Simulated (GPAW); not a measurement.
Crystal: ScAs.

```xyz
2
Lattice="0.0000 2.7320 2.7320 2.7320 0.0000 2.7320 2.7320 2.7320 0.0000" Properties=species:S:1:pos:R:3 pbc="T T T"
As    2.7320    2.7320    2.7320
Sc    0.0000    0.0000    0.0000
```

```yaml
Program: GPAW 26.7.0
Task: relaxation of cell and atoms
Functional: PBEsol
Dispersion: D4
Potentials_or_basis: PAW data sets generated in the run's folder for this functional
Cutoff: 600 eV
Basis: pw
k_mesh: 8 × 8 × 8
Occupations: fermi-dirac, width 0.05 eV
Spin: no spin polarisation
```

At the start: pressure -4.1 GPa; volume 20.39 Å³/atom.

Q: Where does the relaxation end?

A: Over 3 steps the energy falls by 12.2 meV/atom and the volume is 19.43 Å³/atom (-4.7 %); space group Fm-3m (No. 225, to 0.05 Å).

The path:
| step | energy change (eV) | largest force (eV/Å) | pressure (GPa) | volume (Å³) |
| --- | --- | --- | --- | --- |
| 1 | 0.0000 | 0.0000 | -4.11 | 40.78 |
| 2 | -0.0103 | 0.0000 | -3.19 | 40.33 |
| 3 | -0.0243 | 0.0000 | 0.16 | 38.86 |

Final structure:
```cif
data_structure
_symmetry_space_group_name_H-M 'P 1'
_symmetry_Int_Tables_number 1
_cell_length_a 3.8020
_cell_length_b 3.8020
_cell_length_c 3.8020
_cell_angle_alpha 60.000
_cell_angle_beta 60.000
_cell_angle_gamma 60.000
_cell_volume 38.86
loop_
_atom_site_label
_atom_site_type_symbol
_atom_site_fract_x
_atom_site_fract_y
_atom_site_fract_z
_atom_site_occupancy
As1 As 0.50000 0.50000 0.50000 1
Sc1 Sc 0.00000 0.00000 0.00000 1
```

Caveat: the real-space grid changes only in steps as the cell moves; pairwise dispersion overbinds metals, which lowers pressure and volume.

Cost: the PBEsol+D4 cell relaxation behind this (2 atoms in its input) took 76 s (wall time) on one thread of Arm Neoverse V2. The host was shared with other jobs, which can slow a run.
